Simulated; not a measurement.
The system is TiPd2.

```
CELL_PARAMETERS angstrom
-1.63740 1.63740 4.38823
1.63740 -1.63740 4.38823
1.63740 1.63740 -4.38823
ATOMIC_POSITIONS crystal
Pd 0.34314 0.34314 0.00000
Pd 0.65687 0.65687 0.00000
Ti 0.00000 0.00000 0.00000
```

The cell comes from a database or a generator and needn't be the stable form of this composition.

```yaml
Program: an electronic-structure code
Task: relaxation of cell and atoms
Functional: r2SCAN
Potentials_or_basis: built-in PAW
Cutoff: "500 eV (not typed: the program's choice for these potentials)"
k_mesh: 11 × 11 × 11
Occupations: fermi-dirac, width 0.05 eV
Spin: no spin polarisation
```

At the start: volume 15.69 Å³/atom.

Where does the relaxation end?

It ends after 4 steps and the volume is 15.23 Å³/atom (-2.9 %); space group I4/mmm (No. 139, to 0.05 Å).

Step by step:
| step | energy change (eV) | largest force (eV/Å) | volume (Å³) |
| --- | --- | --- | --- |
| 1 | 0.0000 | 0.0643 | 47.06 |
| 2 | -0.0232 | 0.0102 | 45.78 |
| 3 | -0.0234 | 0.0018 | 45.69 |
| 4 | -0.0216 | 0.0021 | 45.69 |

Final structure:
```cif
data_structure
_symmetry_space_group_name_H-M 'P 1'
_symmetry_Int_Tables_number 1
_cell_length_a 4.9049
_cell_length_b 4.9049
_cell_length_c 4.9049
_cell_angle_alpha 141.347
_cell_angle_beta 141.347
_cell_angle_gamma 55.814
_cell_volume 45.69
loop_
_atom_site_label
_atom_site_type_symbol
_atom_site_fract_x
_atom_site_fract_y
_atom_site_fract_z
_atom_site_occupancy
Pd1 Pd 0.34278 0.34278 0.00000 1
Pd2 Pd 0.65722 0.65722 0.00000 1
Ti1 Ti 0.00000 0.00000 0.00000 1
```

Caveat: the plane-wave basis is chosen anew once the cell has moved, so the energies of steps on either side of that aren't comparable; the PAW data sets come from PBE, with cores solved anew for the run's functional, which leaves a small shift of forces and pressure.

Timing: the r2SCAN cell relaxation behind this (3 atoms in its input) needed 2.2 min (wall time) on 2 threads of Intel Xeon at 2.5 GHz (Skylake/Cascade Lake), with a peak memory of 0.6 GiB. Launch command: `dft run input.yaml --threads 2 --pin off --max-ram 5632MiB --backend cpu --events-out ev --progress --plain --runs-dir out`. The host was shared, and the program was a development build.
